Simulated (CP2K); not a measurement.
A run of CP2K 2026.2:

bao_scf.inp

```
&GLOBAL
  PROJECT bao_scf
  RUN_TYPE ENERGY_FORCE
  PRINT_LEVEL LOW
&END GLOBAL
&FORCE_EVAL
  METHOD QS
  STRESS_TENSOR ANALYTICAL
  &DFT
    BASIS_SET_FILE_NAME BASIS_MOLOPT_UZH
    POTENTIAL_FILE_NAME POTENTIAL_UZH
    &MGRID
      CUTOFF 600
      REL_CUTOFF 60
      NGRIDS 4
    &END MGRID
    &QS
      METHOD GPW
      EPS_DEFAULT 1.0E-10
    &END QS
    &KPOINTS
      SCHEME MONKHORST-PACK 8 8 8
      GAMMA_CENTERED T
      SYMMETRY T
      SYMMETRY_BACKEND SPGLIB
    &END KPOINTS
    &SCF
      SCF_GUESS ATOMIC
      EPS_SCF 1.0E-6
      MAX_SCF 100
      ADDED_MOS 10
      CHOLESKY OFF
      EPS_EIGVAL 1.0E-7
      &DIAGONALIZATION ON
        ALGORITHM STANDARD
      &END DIAGONALIZATION
      &MIXING ON
        METHOD BROYDEN_MIXING
        ALPHA 0.4
        BETA 1.5
        NBUFFER 8
      &END MIXING
      &SMEAR ON
        METHOD FERMI_DIRAC
        ELECTRONIC_TEMPERATURE [K] 580.226
      &END SMEAR
    &END SCF
    &XC
      &XC_FUNCTIONAL
        &GGA_X_PBE_SOL
        &END GGA_X_PBE_SOL
        &GGA_C_PBE_SOL
        &END GGA_C_PBE_SOL
      &END XC_FUNCTIONAL
    &END XC
    &PRINT
      &KPOINTS ON
      &END KPOINTS
      &MULLIKEN ON
      &END MULLIKEN
      &MO ON
        ENERGIES T
        OCCUPATION_NUMBERS T
        &EACH
          QS_SCF 0
        &END EACH
        ADD_LAST NUMERIC
      &END MO
      &LOWDIN ON
      &END LOWDIN
      &HIRSHFELD ON
        SHAPE_FUNCTION DENSITY
      &END HIRSHFELD
      &E_DENSITY_CUBE ON
        STRIDE 2
      &END E_DENSITY_CUBE
      &V_HARTREE_CUBE ON
        STRIDE 2
      &END V_HARTREE_CUBE
      &ELF_CUBE ON
        STRIDE 2
      &END ELF_CUBE
    &END PRINT
  &END DFT
  &SUBSYS
    &CELL
      A 3.8890872965 0.0000000000 0.0000000000
      B 1.9445436483 3.3680483963 0.0000000000
      C 1.9445436483 1.1226827988 3.1754264805
      PERIODIC XYZ
    &END CELL
    &COORD
      SCALED
      Ba  0.0000000000 0.0000000000 0.0000000000
      O   0.5000000000 0.5000000000 0.5000000000
    &END COORD
    &KIND Ba
      BASIS_SET TZVP-MOLOPT-PBE-GTH-q10
      POTENTIAL GTH-PBE-q10
    &END KIND
    &KIND O
      BASIS_SET TZVP-MOLOPT-PBE-GTH-q6
      POTENTIAL GTH-PBE-q6
    &END KIND
    &PRINT
      &ATOMIC_COORDINATES ON
      &END ATOMIC_COORDINATES
      &CELL ON
      &END CELL
    &END PRINT
  &END SUBSYS
  &PRINT
    &FORCES ON
    &END FORCES
    &STRESS_TENSOR ON
    &END STRESS_TENSOR
  &END PRINT
&END FORCE_EVAL
```

Potentials or basis: POTENTIAL_UZH Ba GTH-PBE-q10, O GTH-PBE-q6; TZVP-MOLOPT-PBE-GTH basis.

Launch:

```console
$ OMP_NUM_THREADS=1 cp2k.psmp -i bao_scf.inp -o bao_scf.out
```

Hardware: 1 thread of Arm Neoverse V2, on a shared host.

Task: Estimate the wall time of this run.

Result: Run time: 2.5 min on 1 thread of Arm Neoverse V2, with other jobs on the host, peak memory 0.41 GiB. Counts: scf iterations 17, k points 29, basis 44, bands 18, force evaluations 1.
